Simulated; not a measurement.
## LaPtGe

**What was measured.** “Pressure-induced enhancement of superconductivity in a non-centrosymmetric compound LaPtGe”, 2024, arxiv:2403.14568 reports, for a powder of LaPtGe at 300 K: lattice constant a 4.265 Å; lattice constant c 15.02 Å.

Level of theory: DFT, PBE, scalar-relativistic, no spin polarisation; plane waves to 420 eV with PAW datasets, 10×10×10 k-mesh, Gaussian smearing of 0.05 eV; PAW files: the program's generated set soft_2.

```
Ge La Pt
1.0
    -2.15097    2.15097    7.57661
     2.15097   -2.15097    7.57661
     2.15097    2.15097   -7.57661
Ge La Pt
2 2 2
Direct
  0.66936 0.16936 0.50000
  0.91936 0.91936 0.00000
  0.24942 0.74942 0.50000
  0.49942 0.49942 0.00000
  0.83521 0.33521 0.50000
  0.08521 0.08521 0.00000
```

The chain of runs began from a structure of the Materials Project database, expanded in volume; all values here are this work's own. Such entries can be computed or ordered models and not known phases.

The geometry was relaxed with PBE and stays fixed; the gap of the first row includes a band path, the others are on their meshes. A negative pressure means that the level wants a smaller cell.

| level | k-mesh | gap (eV) | P (GPa) | f electrons (Löwdin) | rough cost (core-min) |
| --- | --- | --- | --- | --- | --- |
| PBE | 10×10×10 | metal | 0.0 | 0.22 | – |
| PBEsol | 10×10×10 | metal | -4.2 | 0.21 | 0.9 |
| LDA | 10×10×10 | metal | -6.7 | 0.22 | 1.1 |

Problem. Give the gap and the pressure for PBE with spin–orbit coupling (10×10×10).

Solution. Gap zero (metallic), pressure -0.4 GPa; cost roughly 8 core-minutes.

Problem. What do the gap and the pressure become under r²SCAN (10×10×10, 500 eV)?

Solution. Gap zero (metallic), pressure -1.4 GPa; cost about 120 core-seconds.

**Why the levels differ.**

To first order a pressure P at this geometry moves the equilibrium volume by ΔV/V ≈ P/B0, with B0 = 98 GPa from PBE's equation of state: PBE with spin–orbit coupling −0.37/97.7 = −0.4 %, about 23.3 Å³/atom; r²SCAN −1.43/97.7 = −1.5 %, about 23.0 Å³/atom; PBEsol −4.22/97.7 = −4.3 %, about 22.4 Å³/atom; LDA −6.66/97.7 = −6.8 %, about 21.8 Å³/atom (from 23.37). These are estimates, not relaxations, and those over 6 % overshoot where the cell shrinks, since it stiffens.

The pressures rise from LDA over PBEsol to PBE. The gradient terms favour an uneven density and so weaken the binding; PBEsol's are smaller than PBE's, and LDA has none.

**Against experiment.** Measured lattice constant a of LaPtGe: 4.265 Å (300 K; powder; “Pressure-induced enhancement of superconductivity in a non-centrosymmetric compound LaPtGe”, 2024, arxiv:2403.14568). This calculation gives 4.302 Å (+0.9 %). A measured lattice constant c of LaPtGe is 15.02 Å (300 K; powder; “Pressure-induced enhancement of superconductivity in a non-centrosymmetric compound LaPtGe”, 2024, arxiv:2403.14568); the calculated 15.153 Å misses it by +0.9 %. The calculation is for a static lattice, without zero-point motion or thermal expansion.

Pressures are a third of the stress tensor's trace; costs are rough, on shared cores (Intel(R) Xeon(R) 6975P-C (Granite Rapids)).

PBE overestimates both lattice constants by the same +0.9 %, so the error lies in the overall bond length and not in the tetragonal shape. The measured cell volume falls between the r²SCAN and PBEsol estimates, which suggests that PBE slightly underbinds the Pt–Ge network and its contact with La, while LDA overbinds.

LaPtGe is metallic at every level, as expected for a polar intermetallic in which La gives up charge to a covalent Pt–Ge framework and broad Pt d, Ge p and La d states overlap. The small f count fits trivalent La with a nominally empty 4f shell; it probably reflects hybridisation and projection tails rather than a localised f electron.

Spin–orbit coupling changes the pressure by only -0.4 GPa, since it mostly rearranges states within the Pt-derived bands and alters the net bonding little. Without an inversion centre it also lifts the spin degeneracy at general k-points, and the size of that splitting, which matters for singlet–triplet mixing in the superconducting state, can't be read from a pressure.
